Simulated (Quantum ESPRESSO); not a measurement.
# NbRh (P4/mmm) in Quantum ESPRESSO: a series of runs

The runs below take NbRh through relaxation of cell and atoms, with PBEsol.

All numbers are computed with Quantum ESPRESSO 7.5; they aren't measurements. Logs are shortened: lines on timing, memory, paths and dates and some standing lists are left out, and cuts for length are marked.

### 1 The crystal as given

The structure is tetragonal, space group P4/mmm (No. 123). Conventional cell: a = 2.842 Å, b = 2.842 Å, c = 3.809 Å, α = 90.00°, β = 90.00°, γ = 90.00°. Rh (site symmetry 4/mmm) has 8 Nb at 2.77 Å and 4 Rh at 2.84 Å as nearest neighbours. Nb (site symmetry 4/mmm) has 8 Rh at 2.77 Å and 4 Nb at 2.84 Å as nearest neighbours.

### 2 Relaxation of cell and atoms, PBEsol, target pressure 5 GPa, at which the enthalpy is minimised

Input file pw.in:

```
&CONTROL
  calculation = 'vc-relax'
  prefix = 'pwscf'
  outdir = './tmp'
  pseudo_dir = './pseudo'
  tprnfor = .true.
  tstress = .true.
  disk_io = 'low'
  nstep = 40
  forc_conv_thr = 0.0004
  etot_conv_thr = 1d-05
/
&SYSTEM
  ibrav = 0
  nat = 2
  ntyp = 2
  ecutwfc = 52
  ecutrho = 414
  nbnd = 21
  occupations = 'smearing'
  smearing = 'fd'
  degauss = 0.00367493
/
&ELECTRONS
  conv_thr = 4d-10
  electron_maxstep = 120
  mixing_beta = 0.5
/
&IONS
  ion_dynamics = 'bfgs'
/
&CELL
  cell_dynamics = 'bfgs'
  press = 50
  press_conv_thr = 0.3
/
ATOMIC_SPECIES
Rh   102.9055 rh_pbesol_v1.4.uspp.F.UPF
Nb    92.9064 nb_pbesol_v1.uspp.F.UPF
CELL_PARAMETERS bohr
   5.3706016462    0.0000000000    0.0000000000
   0.0000000000    5.3706016462    0.0000000000
   0.0000000000    0.0000000000    7.1979668087
ATOMIC_POSITIONS bohr
Rh     2.6853008231    2.6853008231    3.5989834043
Nb     0.0000000000    0.0000000000    0.0000000000
K_POINTS automatic
9 9 7 0 0 0
```

Potentials or basis: GBRV 1.5 PBEsol.

The run is started by

```bash
OMP_NUM_THREADS=1 mpirun -n 2 pw.x -nk 2 -in pw.in > pw.out
```

pw.out:

```text
This program is part of the open-source Quantum ESPRESSO suite
     for quantum simulation of materials; please cite
[... 6 lines left out ...]
     using ibrav=0 with symmetry is DISCOURAGED, use correct ibrav instead

     K-points division:     npool     =       2
     Subspace diagonalization in iterative solution of the eigenvalue problem:
     a serial algorithm will be used

     G-vector sticks info
     --------------------
     sticks:   dense  smooth     PW     G-vecs:    dense   smooth      PW
     Sum         949     481    145                29531    10521    1819

     Using Slab Decomposition

     bravais-lattice index     =            0
     lattice parameter (alat)  =       5.3706  a.u.
     unit-cell volume          =     207.6136 (a.u.)^3
     number of atoms/cell      =            2
     number of atomic types    =            2
     number of electrons       =        28.00
     number of Kohn-Sham states=           21
     kinetic-energy cutoff     =      52.0000  Ry
     charge density cutoff     =     414.0000  Ry
     scf convergence threshold =      4.0E-10
     mixing beta               =       0.5000
     number of iterations used =            8  plain     mixing
     energy convergence thresh.=      1.0E-05
     force convergence thresh. =      4.0E-04
     press convergence thresh. =      3.0E-01
     Exchange-correlation= SLA  PW   PSX  PSC
                           (   1   4  10   8   0   0   0)
     nstep                     =           40

     celldm(1)=   5.370602  celldm(2)=   0.000000  celldm(3)=   0.000000
     celldm(4)=   0.000000  celldm(5)=   0.000000  celldm(6)=   0.000000

     crystal axes: (cart. coord. in units of alat)
               a(1) = (   1.000000   0.000000   0.000000 )
               a(2) = (   0.000000   1.000000   0.000000 )
               a(3) = (   0.000000   0.000000   1.340253 )

     reciprocal axes: (cart. coord. in units 2 pi/alat)
               b(1) = (  1.000000  0.000000  0.000000 )
               b(2) = (  0.000000  1.000000  0.000000 )
               b(3) = (  0.000000  0.000000  0.746128 )

     PseudoPot. # 1 for Rh read from file:
     rh_pbesol_v1.4.uspp.F.UPF
     Pseudo is Ultrasoft + core correction, Zval = 15.0
     Generated by new atomic code, or converted to UPF format
     Using radial grid of  969 points,  7 beta functions with:
                l(1) =   0
                l(2) =   0
                l(3) =   1
                l(4) =   1
                l(5) =   2
                l(6) =   2
                l(7) =   2
     Q(r) pseudized with  8 coefficients,  rinner =    1.200   1.200   1.200
                                                       1.200   1.200

     PseudoPot. # 2 for Nb read from file:
     nb_pbesol_v1.uspp.F.UPF
     Pseudo is Ultrasoft + core correction, Zval = 13.0
     Generated by new atomic code, or converted to UPF format
     Using radial grid of  887 points,  6 beta functions with:
                l(1) =   0
                l(2) =   0
                l(3) =   1
                l(4) =   1
                l(5) =   2
                l(6) =   2
     Q(r) pseudized with  6 coefficients,  rinner =    1.000   1.000   1.000
                                                       1.000   1.000

     atomic species   valence    mass     pseudopotential
     Rh               15.00   102.90550     Rh( 1.00)
     Nb               13.00    92.90640     Nb( 1.00)

     16 Sym. Ops., with inversion, found

   Cartesian axes

     site n.     atom                  positions (alat units)
         1        Rh     tau(   1) = (   0.5000000   0.5000000   0.6701267  )
         2        Nb     tau(   2) = (   0.0000000   0.0000000   0.0000000  )

     number of k points=    60  Fermi-Dirac smearing, width (Ry)=  0.0037
                       cart. coord. in units 2pi/alat
        k(    1) = (   0.0000000   0.0000000   0.0000000), wk =   0.0035273
        k(    2) = (   0.0000000   0.0000000   0.1065897), wk =   0.0070547
        k(    3) = (   0.0000000   0.0000000   0.2131793), wk =   0.0070547
        k(    4) = (   0.0000000   0.0000000   0.3197690), wk =   0.0070547
        k(    5) = (   0.0000000   0.1111111   0.0000000), wk =   0.0141093
        k(    6) = (   0.0000000   0.1111111   0.1065897), wk =   0.0282187
[... 52 lines left out ...]
        k(   59) = (   0.4444444   0.4444444   0.2131793), wk =   0.0282187
        k(   60) = (   0.4444444   0.4444444   0.3197690), wk =   0.0282187

     Dense  grid:    29531 G-vectors     FFT dimensions: (  36,  36,  48)

     Smooth grid:    10521 G-vectors     FFT dimensions: (  25,  25,  36)

     Initial potential from superposition of free atoms

     starting charge      27.4974, renormalised to      28.0000

     negative rho (up, down):  5.160E-02 0.000E+00
     Starting wfcs are   25 randomized atomic wfcs

     Self-consistent Calculation

     iteration #  1     ecut=    52.00 Ry     beta= 0.50
     Davidson diagonalization with overlap
     ethr =  1.00E-02,  avg # of iterations =  3.9

     negative rho (up, down):  5.295E-02 0.000E+00

     total energy              =    -289.06523553 Ry
     estimated scf accuracy    <       0.46391652 Ry
[... 458 lines left out ...]
     negative rho (up, down):  5.395E-02 0.000E+00
          total   stress  (Ry/bohr**3)                   (kbar)     P=      -12.18
  -0.00016064   0.00000000   0.00000000          -23.63        0.00        0.00
   0.00000000  -0.00016064   0.00000000            0.00      -23.63        0.00
   0.00000000   0.00000000   0.00007298            0.00        0.00       10.74

     BFGS Geometry Optimization
     Energy error            =      3.0E-03 Ry
     Gradient error          =      0.0E+00 Ry/Bohr
     Cell gradient error     =      7.4E+01 kbar

     number of scf cycles    =   1
     number of bfgs steps    =   0

     enthalpy           new  =    -289.0814918919 Ry

     new trust radius        =       0.0360604014 bohr
     new conv_thr            =       0.0000000004 Ry
[... 2420 lines left out ...]
     negative rho (up, down):  5.355E-02 0.000E+00
          total   stress  (Ry/bohr**3)                   (kbar)     P=       49.97
   0.00033973   0.00000000   0.00000000           49.98        0.00        0.00
   0.00000000   0.00033973   0.00000000            0.00       49.98        0.00
   0.00000000   0.00000000   0.00033959            0.00        0.00       49.96

     Energy error            =      4.5E-08 Ry
     Gradient error          =      0.0E+00 Ry/Bohr
     Cell gradient error     =      4.4E-02 kbar

     bfgs converged in   6 scf cycles and   5 bfgs steps
     (criteria: energy <  1.0E-05 Ry, force <  4.0E-04 Ry/Bohr, cell <  3.0E-01 kbar)

     End of BFGS Geometry Optimization

     Final enthalpy           =    -289.0829157353 Ry

Begin final coordinates
     new unit-cell volume =    202.37566 a.u.^3 (    29.98898 Ang^3 )
     density =     10.84243 g/cm^3

CELL_PARAMETERS (bohr)
   5.294621271   0.000000000   0.000000000
   0.000000000   5.294621271   0.000000000
   0.000000000   0.000000000   7.219189953

ATOMIC_POSITIONS (bohr)
Rh               2.6473106356        2.6473106356        3.6095949763
Nb               0.0000000000        0.0000000000        0.0000000000
End final coordinates

     Final scf calculation at the relaxed structure.
     The G-vectors are recalculated for the final unit cell
     Results may differ from those at the preceding step.

     G-vector sticks info
     --------------------
     sticks:   dense  smooth     PW     G-vecs:    dense   smooth      PW
     Sum         933     465    145                28723    10257    1819

     Using Slab Decomposition

     bravais-lattice index     =            0
     lattice parameter (alat)  =       5.3706  a.u.
     unit-cell volume          =     202.3757 (a.u.)^3
     number of atoms/cell      =            2
     number of atomic types    =            2
     number of electrons       =        28.00
     number of Kohn-Sham states=           21
     kinetic-energy cutoff     =      52.0000  Ry
     charge density cutoff     =     414.0000  Ry
     scf convergence threshold =      4.0E-12
     mixing beta               =       0.5000
     number of iterations used =            8  plain     mixing
     press convergence thresh. =      3.0E-01
     Exchange-correlation= SLA  PW   PSX  PSC
                           (   1   4  10   8   0   0   0)

     celldm(1)=   5.370602  celldm(2)=   0.000000  celldm(3)=   0.000000
     celldm(4)=   0.000000  celldm(5)=   0.000000  celldm(6)=   0.000000

     crystal axes: (cart. coord. in units of alat)
               a(1) = (   0.985853   0.000000   0.000000 )
               a(2) = (   0.000000   0.985853   0.000000 )
               a(3) = (   0.000000   0.000000   1.344205 )

     reciprocal axes: (cart. coord. in units 2 pi/alat)
               b(1) = (  1.014350  0.000000  0.000000 )
               b(2) = (  0.000000  1.014350  0.000000 )
               b(3) = (  0.000000  0.000000  0.743934 )

     PseudoPot. # 1 for Rh read from file:
     rh_pbesol_v1.4.uspp.F.UPF
     Pseudo is Ultrasoft + core correction, Zval = 15.0
     Generated by new atomic code, or converted to UPF format
     Using radial grid of  969 points,  7 beta functions with:
                l(1) =   0
                l(2) =   0
                l(3) =   1
                l(4) =   1
                l(5) =   2
                l(6) =   2
                l(7) =   2
     Q(r) pseudized with  8 coefficients,  rinner =    1.200   1.200   1.200
                                                       1.200   1.200

     PseudoPot. # 2 for Nb read from file:
     nb_pbesol_v1.uspp.F.UPF
     Pseudo is Ultrasoft + core correction, Zval = 13.0
     Generated by new atomic code, or converted to UPF format
     Using radial grid of  887 points,  6 beta functions with:
                l(1) =   0
                l(2) =   0
                l(3) =   1
                l(4) =   1
                l(5) =   2
                l(6) =   2
     Q(r) pseudized with  6 coefficients,  rinner =    1.000   1.000   1.000
                                                       1.000   1.000

     atomic species   valence    mass     pseudopotential
     Rh               15.00   102.90550     Rh( 1.00)
     Nb               13.00    92.90640     Nb( 1.00)

     16 Sym. Ops., with inversion, found

   Cartesian axes

     site n.     atom                  positions (alat units)
         1        Rh     tau(   1) = (   0.4929263   0.4929263   0.6721025  )
         2        Nb     tau(   2) = (   0.0000000   0.0000000   0.0000000  )

     number of k points=    60  Fermi-Dirac smearing, width (Ry)=  0.0037
                       cart. coord. in units 2pi/alat
        k(    1) = (   0.0000000   0.0000000   0.0000000), wk =   0.0035273
        k(    2) = (   0.0000000   0.0000000   0.1062763), wk =   0.0070547
        k(    3) = (   0.0000000   0.0000000   0.2125526), wk =   0.0070547
        k(    4) = (   0.0000000   0.0000000   0.3188289), wk =   0.0070547
        k(    5) = (   0.0000000   0.1127056   0.0000000), wk =   0.0141093
        k(    6) = (   0.0000000   0.1127056   0.1062763), wk =   0.0282187
[... 52 lines left out ...]
        k(   59) = (   0.4508224   0.4508224   0.2125526), wk =   0.0282187
        k(   60) = (   0.4508224   0.4508224   0.3188289), wk =   0.0282187

     Dense  grid:    28723 G-vectors     FFT dimensions: (  36,  36,  48)

     Smooth grid:    10257 G-vectors     FFT dimensions: (  25,  25,  36)

     Initial potential from superposition of free atoms

     starting charge      27.4974, renormalised to      28.0000

     negative rho (up, down):  5.113E-02 0.000E+00
     Starting wfcs are   25 randomized atomic wfcs

     Self-consistent Calculation

     iteration #  1     ecut=    52.00 Ry     beta= 0.50
     Davidson diagonalization with overlap
     c_bands:  1 eigenvalues not converged
     c_bands:  1 eigenvalues not converged
     c_bands:  1 eigenvalues not converged
     c_bands:  1 eigenvalues not converged
     c_bands:  1 eigenvalues not converged
     c_bands:  1 eigenvalues not converged
     ethr =  1.00E-06,  avg # of iterations = 14.6
[... 490 lines left out ...]
     negative rho (up, down):  5.355E-02 0.000E+00
          total   stress  (Ry/bohr**3)                   (kbar)     P=       49.80
   0.00033817   0.00000000   0.00000000           49.75        0.00        0.00
   0.00000000   0.00033817   0.00000000            0.00       49.75        0.00
   0.00000000   0.00000000   0.00033921            0.00        0.00       49.90

=------------------------------------------------------------------------------=
   JOB DONE.
=------------------------------------------------------------------------------=
```

Run time: 89 s. Hardware: 2 MPI ranks of Arm Neoverse V1, shared host; peak memory 0.28 GiB.

What came out:

```
Free energy                                            : -3934.1088 eV
Relaxed volume                                         : 14.99 Å³/atom
Relaxed cell                                           : a = 2.802 Å, b = 2.802 Å, c = 3.820 Å, α = 90.00°, β = 90.00°, γ = 90.00°
Space group after relaxing (to 0.05 Å)                 : P4/mmm (No. 123)
Energy change on relaxing (the enthalpy is what falls) : +2.4 meV/atom
Ionic steps                                            : 6
Pressure after relaxing                                : 5.0 GPa
Band gap on the k mesh                                 : none (metal or under the smearing width)
```

The path:
| step | energy change (eV) | largest force (eV/Å) | pressure (GPa) | volume (Å³) |
| --- | --- | --- | --- | --- |
| 1 | 0.0000 | 0.0000 | -1.22 | 30.77 |
| 2 | 0.0140 | 0.0000 | 6.88 | 29.80 |
| 3 | 0.0059 | 0.0000 | 5.17 | 29.98 |
| 4 | 0.0042 | 0.0000 | 4.83 | 30.01 |
| 5 | 0.0047 | 0.0000 | 4.96 | 29.99 |
| 6 | 0.0049 | 0.0000 | 5.00 | 29.99 |

Final structure:
```
Rh Nb
1.0
     2.80179    0.00000    0.00000
     0.00000    2.80179    0.00000
     0.00000    0.00000    3.82023
Rh Nb
1 1
Cartesian
  1.4009 1.4009 1.9101
  0.0000 0.0000 0.0000
```

### 3 Relaxation of cell and atoms, PBEsol, target pressure 10 GPa, at which the enthalpy is minimised

Edit pw.in of step 2 so:

```diff
@@ -33,3 +33,3 @@
   cell_dynamics = 'bfgs'
-  press = 50
+  press = 100
   press_conv_thr = 0.3
```

Potentials or basis: GBRV 1.5 PBEsol.

The run is started by

```bash
OMP_NUM_THREADS=1 mpirun -n 2 pw.x -nk 2 -in pw.in > pw.out
```

Wall time 89 s (2 MPI ranks of Arm Neoverse V1, shared host); peak memory 0.28 GiB.

The run converged. Its results:

* Free energy: -3934.0833 eV
* Relaxed volume: 14.73 Å³/atom
* Relaxed cell: a = 2.784 Å, b = 2.784 Å, c = 3.801 Å, α = 90.00°, β = 90.00°, γ = 90.00°
* Space group after relaxing (to 0.05 Å): P4/mmm (No. 123)
* Energy change on relaxing (the enthalpy is what falls): +15.0 meV/atom
* Ionic steps: 6
* Pressure after relaxing: 10.0 GPa
* Band gap on the k mesh: none (metal or under the smearing width)

The path:
```
step  energy change (eV)  largest force (eV/Å)  pressure (GPa)  volume (Å³)
   1              0.0000                0.0000           -1.22        30.77
   2              0.0641                0.0000           14.40        29.04
   3              0.0294                0.0000            9.88        29.48
   4              0.0286                0.0000            9.81        29.48
   5              0.0298                0.0000            9.99        29.45
   6              0.0299                0.0000           10.01        29.45
```

Final structure:
```
Rh Nb
1.0
     2.78359    0.00000    0.00000
     0.00000    2.78359    0.00000
     0.00000    0.00000    3.80087
Rh Nb
1 1
Direct
  0.50000 0.50000 0.50000
  0.00000 0.00000 0.00000
```

Levels at points of the mesh, in eV from the Fermi level:
| k point | band 10 | band 11 | band 12 | band 13 | band 14 | band 15 | band 16 | band 17 | band 18 | band 19 |
| --- | --- | --- | --- | --- | --- | --- | --- | --- | --- | --- |
| (0.00, 0.00, 0.00) | -5.29 | -2.31 | -2.31 | -1.10 | -0.56 | 1.21 | 4.48 | 4.50 | 4.50 | 4.78 |

[end of part 1 of 2]
